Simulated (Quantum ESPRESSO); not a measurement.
Crystal: CaCd.

```
CELL_PARAMETERS angstrom
3.80926 0.00000 0.00000
0.00000 3.80926 0.00000
0.00000 0.00000 3.80926
ATOMIC_POSITIONS crystal
Cd 0.50000 0.50000 0.50000
Ca 0.00000 0.00000 0.00000
```

The cell comes from a database or a generator and needn't be the stable form of this composition.

| Property | Result |
| --- | --- |
| Program | Quantum ESPRESSO 7.5 |
| Task | single point |
| Functional | PBE |
| Potentials or basis | SSSP 1.3 efficiency PBE |
| Cutoff | 816 eV |
| Density cutoff | 6531 eV |
| k mesh | 7 × 7 × 7 |
| Occupations | fermi-dirac, width 0.05 eV |
| Spin | no spin polarisation |

On this cell: pressure 0.9 GPa; largest force zero by symmetry; band gap on the k mesh none (metal or under the smearing width).

The same run follows on a disturbed copy (atoms moved at random, drawn with an rms of 0.05 Å):

```xyz
2
Lattice="3.8093 0.0000 0.0000 0.0000 3.8093 0.0000 0.0000 0.0000 3.8093" Properties=species:S:1:pos:R:3 pbc="T T T"
Cd    1.8743    1.8947    1.8984
Ca   -0.0280    0.0458   -0.0014
```

Problem. What changes?

Solution. The energy (extrapolated to zero smearing) moves by +1.8 meV/atom; pressure 1.0 GPa; largest force 0.131 eV/Å; band gap on the k mesh none (metal or under the smearing width).

Forces in eV/Å, atoms in the order of the input:
```
Cd   0.005  0.130  0.011
Ca  -0.005 -0.130 -0.011
```

Time and hardware: of two timed runs behind this (PBE single point; inputs of 2 atoms), the shorter took 28 s of wall time and the longer 2 min, on one thread of Arm Neoverse V2. Launch command of the longer: `OMP_NUM_THREADS=1 pw.x -in pw.in > pw.out`. The hosts were shared with other jobs, which can slow a run.
